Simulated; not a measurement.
ZrAg: what symmetry allows forces and stress to be

```xyz
4
Lattice="3.4304 0.0000 0.0000 0.0000 3.4304 0.0000 0.0000 0.0000 6.3333" Properties=species:S:1:pos:R:3 pbc="T T T"
Zr    0.0000    1.7152    4.0667
Zr    1.7152    0.0000    2.3367
Ag    0.0000    1.7152    0.7444
Ag    1.7152    0.0000    5.5188
```

Computed with DFT PBE, scalar-relativistic, plane waves, PAW.

Settings: cutoff 420 eV, Γ-centred mesh 12×12×6 on the computed 4-atom cell, Gaussian smearing of 0.10 eV; no spin polarisation.

This distorted cell has space group P4mm, with 8 operations.

Problem. Without a calculation: in which directions can each atom feel a force?

Solution. A force must be left unchanged by every operation that keeps its atom in place, so it lies in the space that those operations leave fixed. Atoms that the group maps onto each other feel forces of one size.
```json
{"atom": "Zr1", "site symmetry": "4mm", "operations at the site": "8", "equivalent to atom": "1", "allowed force (Cartesian)": "along (0.00, 0.00, 1.00)"}
{"atom": "Zr2", "site symmetry": "4mm", "operations at the site": "8", "equivalent to atom": "2", "allowed force (Cartesian)": "along (0.00, 0.00, 1.00)"}
{"atom": "Ag3", "site symmetry": "4mm", "operations at the site": "8", "equivalent to atom": "3", "allowed force (Cartesian)": "along (0.00, 0.00, 1.00)"}
{"atom": "Ag4", "site symmetry": "4mm", "operations at the site": "8", "equivalent to atom": "4", "allowed force (Cartesian)": "along (0.00, 0.00, 1.00)"}
```

That leaves 4 independent force components of 12, tied by 1 condition that the forces sum to zero, so 3 remain. A relaxation in this cell that keeps the symmetry moves the atoms in these directions alone.

Problem. And the stress tensor?

Solution. It must be invariant under the point group, which leaves 2 independent components: yz, xz, xy vanish; xx = yy.

Problem. Do the computed values obey this?

Solution. Yes. Forces (eV/Å):
```
Zr1  0.000  0.000  0.239
Zr2  0.000  0.000 -1.003
Ag3  0.000  0.000 -0.037
Ag4  0.000  0.000  0.800
```

Stress (GPa, compression positive, xx yy zz yz xz xy): 10.82 10.82 12.73 0.00 0.00 0.00. The program imposes the same operations on density, forces and stress, so this confirms the analysis and is no independent test of the calculation.

The PBE single point behind this (4 atoms in its input) took 15 s of wall time on one thread (processor not recorded). The program was a development build.
